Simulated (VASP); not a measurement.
# SiC (Moissanite 3C) (F-43m) in VASP: notebook, part 4 of 8

VASP 6.6.1.

### 40 Equation of state, r2SCAN, 10.66 Å³/atom

INCAR

```
PREC = Accurate
ENCUT = 340
EDIFF = 1E-7
ISMEAR = 0
SIGMA = 0.05
LREAL = F
LASPH = T
NELM = 100
ALGO = Normal
ISIF = 2
LWAVE = F
LCHARG = F
METAGGA = R2SCAN
LMIXTAU = T
ADDGRID = F
```

KPOINTS

```
Automatic mesh
0
Gamma
  6 6 6
```

POSCAR

```
SiC
1.0
    0.0000000000      2.2005756606      2.2005756606
    2.2005756606      0.0000000000      2.2005756606
    2.2005756606      2.2005756606      0.0000000000
Si C
1 1
Direct
    0.0000000000      0.0000000000      0.0000000000
    0.7500000000      0.7500000000      0.7500000000
```

The run is started by

```sh
$ cat potpaw_PBE.64/Si/POTCAR potpaw_PBE.64/C/POTCAR > POTCAR
$ mpirun -np 1 vasp_std > vasp.out
```

Wall time 8.9 s (1 thread of Intel Xeon 6975P-C (Granite Rapids), shared host); peak memory 0.12 GiB.

The run converged, but a check on its numbers failed (symmetry, net force, bounds or a known fault of this set-up), so they aren't taken as properties of the crystal.

Caveat: the cutoff lies under the usual one of these potentials, so the numbers hold a large basis-set error; the PAW data sets were made with another functional, which shifts forces and pressure a little.

### 41 Equation of state, r2SCAN, 10.04 Å³/atom

Changes to INCAR since step 40:

```diff
@@ -1,3 +1,3 @@
 PREC = Accurate
-ENCUT = 340
+ENCUT = 520
 EDIFF = 1E-7
```

KPOINTS

```
Automatic mesh
0
Gamma
  5 5 5
```

POSCAR

```
SiC
1.0
    0.0000000000      2.1569883941      2.1569883941
    2.1569883941      0.0000000000      2.1569883941
    2.1569883941      2.1569883941      0.0000000000
Si C
1 1
Direct
    0.0000000000      0.0000000000      0.0000000000
    0.7500000000      0.7500000000      0.7500000000
```

The run is started by

```sh
$ cat potpaw_PBE.64/Si/POTCAR potpaw_PBE.64/C/POTCAR > POTCAR
$ mpirun -np 1 vasp_std > vasp.out
```

Wall time 7.5 s (1 thread of Intel Xeon 6975P-C (Granite Rapids), shared host); peak memory 0.13 GiB.

The run converged, but some of its settings lie outside the range that counts as converged, so its numbers aren't taken as properties of the crystal.

Results:

```yaml
Free_energy: -19.2815 eV
Pressure: 6.9 GPa
Band_gap_on_the_k_mesh: 2.20 eV, indirect (least direct gap 5.37 eV)
```

Caveat: the k mesh is coarse (spacing up to 0.50 Å⁻¹), so the values aren't converged; the PAW data sets were made with another functional, which shifts forces and pressure a little; an odd mesh through Γ misses points on the zone boundary, where band edges often lie.

### 42 Equation of state, r2SCAN, 10.66 Å³/atom

INCAR is that of step 41.

KPOINTS is that of step 41.

POSCAR

```
SiC
1.0
    0.0000000000      2.2005756606      2.2005756606
    2.2005756606      0.0000000000      2.2005756606
    2.2005756606      2.2005756606      0.0000000000
Si C
1 1
Direct
    0.0000000000      0.0000000000      0.0000000000
    0.7500000000      0.7500000000      0.7500000000
```

Potentials or basis: VASP PAW PBE potentials, release 64 (Si, C).

The run is started by

```sh
$ cat potpaw_PBE.64/Si/POTCAR potpaw_PBE.64/C/POTCAR > POTCAR
$ mpirun -np 1 vasp_std > vasp.out
```

It took 7.6 s on 1 thread of Intel Xeon 6975P-C (Granite Rapids), shared host; peak memory 0.13 GiB.

The run converged, but some of its settings lie outside the range that counts as converged, so its numbers aren't taken as properties of the crystal.

Results:

| Item | Value |
| --- | --- |
| Free energy | -19.2805 eV |
| Pressure | -6.7 GPa |
| Band gap on the k mesh | 2.20 eV, indirect (least direct gap 5.27 eV) |

Caveat: the k mesh is coarse (spacing up to 0.49 Å⁻¹), so the values aren't converged; the PAW data sets were made with another functional, which shifts forces and pressure a little; an odd mesh through Γ misses points on the zone boundary, where band edges often lie.

### 43 Equation of state, r2SCAN, 10.04 Å³/atom

Changes to INCAR since step 42:

```diff
@@ -1,3 +1,3 @@
 PREC = Accurate
-ENCUT = 520
+ENCUT = 220
 EDIFF = 1E-7
```

KPOINTS

```
Automatic mesh
0
Gamma
  8 8 8
```

POSCAR

```
SiC
1.0
    0.0000000000      2.1569883941      2.1569883941
    2.1569883941      0.0000000000      2.1569883941
    2.1569883941      2.1569883941      0.0000000000
Si C
1 1
Direct
    0.0000000000      0.0000000000      0.0000000000
    0.7500000000      0.7500000000      0.7500000000
```

The run is started by

```sh
$ cat potpaw_PBE.64/Si/POTCAR potpaw_PBE.64/C/POTCAR > POTCAR
$ mpirun -np 1 vasp_std > vasp.out
```

Wall time 5.7 s (1 thread of Intel Xeon 6975P-C (Granite Rapids), shared host); peak memory 0.11 GiB.

The run converged, but a check on its numbers failed (symmetry, net force, bounds or a known fault of this set-up), so they aren't taken as properties of the crystal.

Caveat: the cutoff lies under the usual one of these potentials, so the numbers hold a large basis-set error; the PAW data sets were made with another functional, which shifts forces and pressure a little.

### 44 Equation of state, r2SCAN, 10.66 Å³/atom

INCAR is that of step 43.

KPOINTS is that of step 43.

POSCAR

```
SiC
1.0
    0.0000000000      2.2005756606      2.2005756606
    2.2005756606      0.0000000000      2.2005756606
    2.2005756606      2.2005756606      0.0000000000
Si C
1 1
Direct
    0.0000000000      0.0000000000      0.0000000000
    0.7500000000      0.7500000000      0.7500000000
```

The run is started by

```sh
$ cat potpaw_PBE.64/Si/POTCAR potpaw_PBE.64/C/POTCAR > POTCAR
$ mpirun -np 1 vasp_std > vasp.out
```

Run time: 5.5 s. Hardware: 1 thread of Intel Xeon 6975P-C (Granite Rapids), shared host; peak memory 0.11 GiB.

The run converged, but a check on its numbers failed (symmetry, net force, bounds or a known fault of this set-up), so they aren't taken as properties of the crystal.

Caveat: the cutoff lies under the usual one of these potentials, so the numbers hold a large basis-set error; the PAW data sets were made with another functional, which shifts forces and pressure a little.

### 45 Equation of state, r2SCAN, 10.04 Å³/atom

Changes to INCAR since step 44:

```diff
@@ -1,3 +1,3 @@
 PREC = Accurate
-ENCUT = 220
+ENCUT = 400
 EDIFF = 1E-7
```

KPOINTS

```
Automatic mesh
0
Gamma
  6 6 6
```

POSCAR

```
SiC
1.0
    0.0000000000      2.1569883941      2.1569883941
    2.1569883941      0.0000000000      2.1569883941
    2.1569883941      2.1569883941      0.0000000000
Si C
1 1
Direct
    0.0000000000      0.0000000000      0.0000000000
    0.7500000000      0.7500000000      0.7500000000
```

Potentials or basis: VASP PAW PBE potentials, release 64 (Si, C).

The run is started by

```sh
$ cat potpaw_PBE.64/Si/POTCAR potpaw_PBE.64/C/POTCAR > POTCAR
$ mpirun -np 1 vasp_std > vasp.out
```

Wall time 8.7 s (1 thread of Intel Xeon 6975P-C (Granite Rapids), shared host); peak memory 0.12 GiB.

The run converged, but some of its settings lie outside the range that counts as converged, so its numbers aren't taken as properties of the crystal.

Results:

```yaml
Free_energy: -19.3134 eV
Band_gap_on_the_k_mesh: 1.70 eV, indirect (least direct gap 5.09 eV)
```

Caveat: the k mesh is coarse (spacing up to 0.42 Å⁻¹), so the values aren't converged; the cutoff is under 1.25 times the usual one of these potentials, so pressure, stress and relaxed cells hold a basis-set (Pulay) error; the PAW data sets were made with another functional, which shifts forces and pressure a little.

### 46 Equation of state, r2SCAN, 10.66 Å³/atom

INCAR is that of step 45.

KPOINTS is that of step 45.

POSCAR

```
SiC
1.0
    0.0000000000      2.2005756606      2.2005756606
    2.2005756606      0.0000000000      2.2005756606
    2.2005756606      2.2005756606      0.0000000000
Si C
1 1
Direct
    0.0000000000      0.0000000000      0.0000000000
    0.7500000000      0.7500000000      0.7500000000
```

The run is started by

```sh
$ cat potpaw_PBE.64/Si/POTCAR potpaw_PBE.64/C/POTCAR > POTCAR
$ mpirun -np 1 vasp_std > vasp.out
```

Wall time 8.3 s (1 thread of Intel Xeon 6975P-C (Granite Rapids), shared host); peak memory 0.12 GiB.

These settings aren't checked as converged: the numbers below hold their error.

What came out:

```
Free energy            : -19.3120 eV
Band gap on the k mesh : 1.74 eV, indirect (least direct gap 5.02 eV)
```

Caveat: the cutoff is under 1.25 times the usual one of these potentials, so pressure, stress and relaxed cells hold a basis-set (Pulay) error; the PAW data sets were made with another functional, which shifts forces and pressure a little.

### 47 Equation of state, r2SCAN, 10.04 Å³/atom

Changes to INCAR since step 46:

```diff
@@ -1,3 +1,3 @@
 PREC = Accurate
-ENCUT = 400
+ENCUT = 650
 EDIFF = 1E-7
```

KPOINTS

```
Automatic mesh
0
Gamma
  5 5 5
```

POSCAR

```
SiC
1.0
    0.0000000000      2.1569883941      2.1569883941
    2.1569883941      0.0000000000      2.1569883941
    2.1569883941      2.1569883941      0.0000000000
Si C
1 1
Direct
    0.0000000000      0.0000000000      0.0000000000
    0.7500000000      0.7500000000      0.7500000000
```

The run is started by

```sh
$ cat potpaw_PBE.64/Si/POTCAR potpaw_PBE.64/C/POTCAR > POTCAR
$ mpirun -np 1 vasp_std > vasp.out
```

It took 11 s on 1 thread of Intel Xeon 6975P-C (Granite Rapids), shared host; peak memory 0.14 GiB.

The run converged, but some of its settings lie outside the range that counts as converged, so its numbers aren't taken as properties of the crystal.

Results:

| Property | Result |
| --- | --- |
| Free energy | -19.2858 eV |
| Pressure | 6.7 GPa |
| Band gap on the k mesh | 2.20 eV, indirect (least direct gap 5.37 eV) |

Caveat: the k mesh is coarse (spacing up to 0.50 Å⁻¹), so the values aren't converged; the PAW data sets were made with another functional, which shifts forces and pressure a little; an odd mesh through Γ misses points on the zone boundary, where band edges often lie.

### 48 Equation of state, r2SCAN, 10.66 Å³/atom

INCAR is that of step 47.

KPOINTS is that of step 47.

POSCAR

```
SiC
1.0
    0.0000000000      2.2005756606      2.2005756606
    2.2005756606      0.0000000000      2.2005756606
    2.2005756606      2.2005756606      0.0000000000
Si C
1 1
Direct
    0.0000000000      0.0000000000      0.0000000000
    0.7500000000      0.7500000000      0.7500000000
```

Potentials or basis: VASP PAW PBE potentials, release 64 (Si, C).

The run is started by

```sh
$ cat potpaw_PBE.64/Si/POTCAR potpaw_PBE.64/C/POTCAR > POTCAR
$ mpirun -np 1 vasp_std > vasp.out
```

Wall time 12 s (1 thread of Intel Xeon 6975P-C (Granite Rapids), shared host); peak memory 0.15 GiB.

These settings aren't checked as converged: the numbers below hold their error.

Results:

- Free energy: -19.2845 eV
- Pressure: -6.9 GPa
- Band gap on the k mesh: 2.20 eV, indirect (least direct gap 5.27 eV)

Caveat: the k mesh is coarse (spacing up to 0.49 Å⁻¹), so the values aren't converged; the PAW data sets were made with another functional, which shifts forces and pressure a little; an odd mesh through Γ misses points on the zone boundary, where band edges often lie.

### 49 Equation of state, r2SCAN, 10.04 Å³/atom

Changes to INCAR since step 48:

```diff
@@ -1,3 +1,3 @@
 PREC = Accurate
-ENCUT = 650
+ENCUT = 460
 EDIFF = 1E-7
```

KPOINTS

```
Automatic mesh
0
Gamma
  6 6 6
```

POSCAR

```
SiC
1.0
    0.0000000000      2.1569883941      2.1569883941
    2.1569883941      0.0000000000      2.1569883941
    2.1569883941      2.1569883941      0.0000000000
Si C
1 1
Direct
    0.0000000000      0.0000000000      0.0000000000
    0.7500000000      0.7500000000      0.7500000000
```

The run is started by

```sh
$ cat potpaw_PBE.64/Si/POTCAR potpaw_PBE.64/C/POTCAR > POTCAR
$ mpirun -np 1 vasp_std > vasp.out
```

It took 9 s on 1 thread of Intel Xeon 6975P-C (Granite Rapids), shared host; peak memory 0.13 GiB.

The run converged, but some of its settings lie outside the range that counts as converged, so its numbers aren't taken as properties of the crystal.

What came out:

```
Free energy            : -19.3073 eV
Pressure               : 6.8 GPa
Band gap on the k mesh : 1.70 eV, indirect (least direct gap 5.09 eV)
```

Caveat: the k mesh is coarse (spacing up to 0.42 Å⁻¹), so the values aren't converged; the cutoff is under 1.25 times the usual one of these potentials, so pressure, stress and relaxed cells hold a basis-set (Pulay) error; the PAW data sets were made with another functional, which shifts forces and pressure a little.

### 50 Equation of state, r2SCAN, 10.66 Å³/atom

INCAR is that of step 49.

KPOINTS is that of step 49.

POSCAR

```
SiC
1.0
    0.0000000000      2.2005756606      2.2005756606
    2.2005756606      0.0000000000      2.2005756606
    2.2005756606      2.2005756606      0.0000000000
Si C
1 1
Direct
    0.0000000000      0.0000000000      0.0000000000
    0.7500000000      0.7500000000      0.7500000000
```

The run is started by

```sh
$ cat potpaw_PBE.64/Si/POTCAR potpaw_PBE.64/C/POTCAR > POTCAR
$ mpirun -np 1 vasp_std > vasp.out
```

Wall time 9.1 s (1 thread of Intel Xeon 6975P-C (Granite Rapids), shared host); peak memory 0.13 GiB.

The run converged, but some of its settings lie outside the range that counts as converged, so its numbers aren't taken as properties of the crystal.

What came out:

- Free energy: -19.3059 eV
- Pressure: -6.7 GPa
- Band gap on the k mesh: 1.74 eV, indirect (least direct gap 5.02 eV)

Caveat: the cutoff is under 1.25 times the usual one of these potentials, so pressure, stress and relaxed cells hold a basis-set (Pulay) error; the PAW data sets were made with another functional, which shifts forces and pressure a little.

### 51 Equation of state, r2SCAN, 10.04 Å³/atom

Changes to INCAR since step 50:

```diff
@@ -4,3 +4,3 @@
 ISMEAR = 0
-SIGMA = 0.05
+SIGMA = 0.5
 LREAL = F
```

KPOINTS is that of step 50.

POSCAR

```
SiC
1.0
    0.0000000000      2.1569883941      2.1569883941
    2.1569883941      0.0000000000      2.1569883941
    2.1569883941      2.1569883941      0.0000000000
Si C
1 1
Direct
    0.0000000000      0.0000000000      0.0000000000
    0.7500000000      0.7500000000      0.7500000000
```

Potentials or basis: VASP PAW PBE potentials, release 64 (Si, C).

The run is started by

```sh
$ cat potpaw_PBE.64/Si/POTCAR potpaw_PBE.64/C/POTCAR > POTCAR
$ mpirun -np 1 vasp_std > vasp.out
```

Wall time 9.2 s (1 thread of Intel Xeon 6975P-C (Granite Rapids), shared host); peak memory 0.13 GiB.

These settings aren't checked as converged: the numbers below hold their error.

Results:

```yaml
Free_energy: -19.3073 eV
Pressure: 6.8 GPa
Band_gap_on_the_k_mesh: 1.70 eV, indirect (least direct gap 5.09 eV)
```

Caveat: the k mesh is coarse (spacing up to 0.42 Å⁻¹), so the values aren't converged; the cutoff is under 1.25 times the usual one of these potentials, so pressure, stress and relaxed cells hold a basis-set (Pulay) error; the PAW data sets were made with another functional, which shifts forces and pressure a little.

### 52 Equation of state, r2SCAN, 10.66 Å³/atom

INCAR is that of step 51.

KPOINTS is that of step 51.

POSCAR

```
SiC
1.0
    0.0000000000      2.2005756606      2.2005756606
    2.2005756606      0.0000000000      2.2005756606
    2.2005756606      2.2005756606      0.0000000000
Si C
1 1
Direct
    0.0000000000      0.0000000000      0.0000000000
    0.7500000000      0.7500000000      0.7500000000
```

The run is started by

```sh
$ cat potpaw_PBE.64/Si/POTCAR potpaw_PBE.64/C/POTCAR > POTCAR
$ mpirun -np 1 vasp_std > vasp.out
```

Run time: 9.2 s. Hardware: 1 thread of Intel Xeon 6975P-C (Granite Rapids), shared host; peak memory 0.13 GiB.

These settings aren't checked as converged: the numbers below hold their error.

Results:

```
Free energy            : -19.3060 eV
Pressure               : -6.7 GPa
Band gap on the k mesh : 1.74 eV, indirect (least direct gap 5.02 eV)
```

Caveat: the cutoff is under 1.25 times the usual one of these potentials, so pressure, stress and relaxed cells hold a basis-set (Pulay) error; the PAW data sets were made with another functional, which shifts forces and pressure a little.

### 53 Equation of state, r2SCAN, 10.04 Å³/atom

Changes to INCAR since step 52:

```diff
@@ -4,3 +4,3 @@
 ISMEAR = 0
-SIGMA = 0.5
+SIGMA = 0.2
 LREAL = F
```

KPOINTS is that of step 52.

POSCAR

```
SiC
1.0
    0.0000000000      2.1569883941      2.1569883941
    2.1569883941      0.0000000000      2.1569883941
    2.1569883941      2.1569883941      0.0000000000
Si C
1 1
Direct
    0.0000000000      0.0000000000      0.0000000000
    0.7500000000      0.7500000000      0.7500000000
```

The run is started by

```sh
$ cat potpaw_PBE.64/Si/POTCAR potpaw_PBE.64/C/POTCAR > POTCAR
$ mpirun -np 1 vasp_std > vasp.out
```

Wall time 9 s (1 thread of Intel Xeon 6975P-C (Granite Rapids), shared host); peak memory 0.13 GiB.

These settings aren't checked as converged: the numbers below hold their error.

Results:

```
Free energy            : -19.3073 eV
Pressure               : 6.8 GPa
Band gap on the k mesh : 1.70 eV, indirect (least direct gap 5.09 eV)
```

Caveat: the k mesh is coarse (spacing up to 0.42 Å⁻¹), so the values aren't converged; the cutoff is under 1.25 times the usual one of these potentials, so pressure, stress and relaxed cells hold a basis-set (Pulay) error; the PAW data sets were made with another functional, which shifts forces and pressure a little.

### 54 Equation of state, r2SCAN, 10.66 Å³/atom

INCAR is that of step 53.

KPOINTS is that of step 53.

POSCAR

```
SiC
1.0
    0.0000000000      2.2005756606      2.2005756606
    2.2005756606      0.0000000000      2.2005756606
    2.2005756606      2.2005756606      0.0000000000
Si C
1 1
Direct
    0.0000000000      0.0000000000      0.0000000000
    0.7500000000      0.7500000000      0.7500000000
```

Potentials or basis: VASP PAW PBE potentials, release 64 (Si, C).

The run is started by

```sh
$ cat potpaw_PBE.64/Si/POTCAR potpaw_PBE.64/C/POTCAR > POTCAR
$ mpirun -np 1 vasp_std > vasp.out
```

Run time: 9 s. Hardware: 1 thread of Intel Xeon 6975P-C (Granite Rapids), shared host; peak memory 0.13 GiB.

The run converged, but some of its settings lie outside the range that counts as converged, so its numbers aren't taken as properties of the crystal.

Results:

```yaml
Free_energy: -19.3059 eV
Pressure: -6.7 GPa
Band_gap_on_the_k_mesh: 1.74 eV, indirect (least direct gap 5.02 eV)
```

Caveat: the cutoff is under 1.25 times the usual one of these potentials, so pressure, stress and relaxed cells hold a basis-set (Pulay) error; the PAW data sets were made with another functional, which shifts forces and pressure a little.

### 55 Equation of state, r2SCAN, 10.04 Å³/atom

Changes to INCAR since step 54:

```diff
@@ -4,3 +4,3 @@
 ISMEAR = 0
-SIGMA = 0.2
+SIGMA = 0.1
 LREAL = F
```

KPOINTS is that of step 54.

POSCAR

```
SiC
1.0
    0.0000000000      2.1569883941      2.1569883941
    2.1569883941      0.0000000000      2.1569883941
    2.1569883941      2.1569883941      0.0000000000
Si C
1 1
Direct
    0.0000000000      0.0000000000      0.0000000000
    0.7500000000      0.7500000000      0.7500000000
```

The run is started by

```sh
$ cat potpaw_PBE.64/Si/POTCAR potpaw_PBE.64/C/POTCAR > POTCAR
$ mpirun -np 1 vasp_std > vasp.out
```

It took 10 s on 1 thread of Intel Xeon 6975P-C (Granite Rapids), shared host; peak memory 0.13 GiB.

These settings aren't checked as converged: the numbers below hold their error.

Results:

```yaml
Free_energy: -19.3073 eV
Pressure: 6.8 GPa
Band_gap_on_the_k_mesh: 1.70 eV, indirect (least direct gap 5.09 eV)
```

Caveat: the k mesh is coarse (spacing up to 0.42 Å⁻¹), so the values aren't converged; the cutoff is under 1.25 times the usual one of these potentials, so pressure, stress and relaxed cells hold a basis-set (Pulay) error; the PAW data sets were made with another functional, which shifts forces and pressure a little.

### 56 Equation of state, r2SCAN, 10.66 Å³/atom

INCAR is that of step 55.

KPOINTS is that of step 55.

POSCAR

```
SiC
1.0
    0.0000000000      2.2005756606      2.2005756606
    2.2005756606      0.0000000000      2.2005756606
    2.2005756606      2.2005756606      0.0000000000
Si C
1 1
Direct
    0.0000000000      0.0000000000      0.0000000000
    0.7500000000      0.7500000000      0.7500000000
```

The run is started by

```sh
$ cat potpaw_PBE.64/Si/POTCAR potpaw_PBE.64/C/POTCAR > POTCAR
$ mpirun -np 1 vasp_std > vasp.out
```

Wall time 9.8 s (1 thread of Intel Xeon 6975P-C (Granite Rapids), shared host); peak memory 0.13 GiB.

These settings aren't checked as converged: the numbers below hold their error.

Results:

```yaml
Free_energy: -19.3059 eV
Pressure: -6.7 GPa
Band_gap_on_the_k_mesh: 1.74 eV, indirect (least direct gap 5.02 eV)
```

Caveat: the cutoff is under 1.25 times the usual one of these potentials, so pressure, stress and relaxed cells hold a basis-set (Pulay) error; the PAW data sets were made with another functional, which shifts forces and pressure a little.

### 57 Equation of state, r2SCAN, 10.04 Å³/atom

Changes to INCAR since step 56:

```diff
@@ -4,3 +4,3 @@
 ISMEAR = 0
-SIGMA = 0.1
+SIGMA = 0.01
 LREAL = F
```

KPOINTS is that of step 56.

POSCAR

```
SiC
1.0
    0.0000000000      2.1569883941      2.1569883941
    2.1569883941      0.0000000000      2.1569883941
    2.1569883941      2.1569883941      0.0000000000
Si C
1 1
Direct
    0.0000000000      0.0000000000      0.0000000000
    0.7500000000      0.7500000000      0.7500000000
```

Potentials or basis: VASP PAW PBE potentials, release 64 (Si, C).

The run is started by

```sh
$ cat potpaw_PBE.64/Si/POTCAR potpaw_PBE.64/C/POTCAR > POTCAR
$ mpirun -np 1 vasp_std > vasp.out
```

Run time: 9.4 s. Hardware: 1 thread of Intel Xeon 6975P-C (Granite Rapids), shared host; peak memory 0.13 GiB.

These settings aren't checked as converged: the numbers below hold their error.

What came out:

```
Free energy            : -19.3073 eV
Pressure               : 6.8 GPa
Band gap on the k mesh : 1.70 eV, indirect (least direct gap 5.09 eV)
```

Caveat: the k mesh is coarse (spacing up to 0.42 Å⁻¹), so the values aren't converged; the cutoff is under 1.25 times the usual one of these potentials, so pressure, stress and relaxed cells hold a basis-set (Pulay) error; the PAW data sets were made with another functional, which shifts forces and pressure a little.

(Part 4 of 8 ends here.)
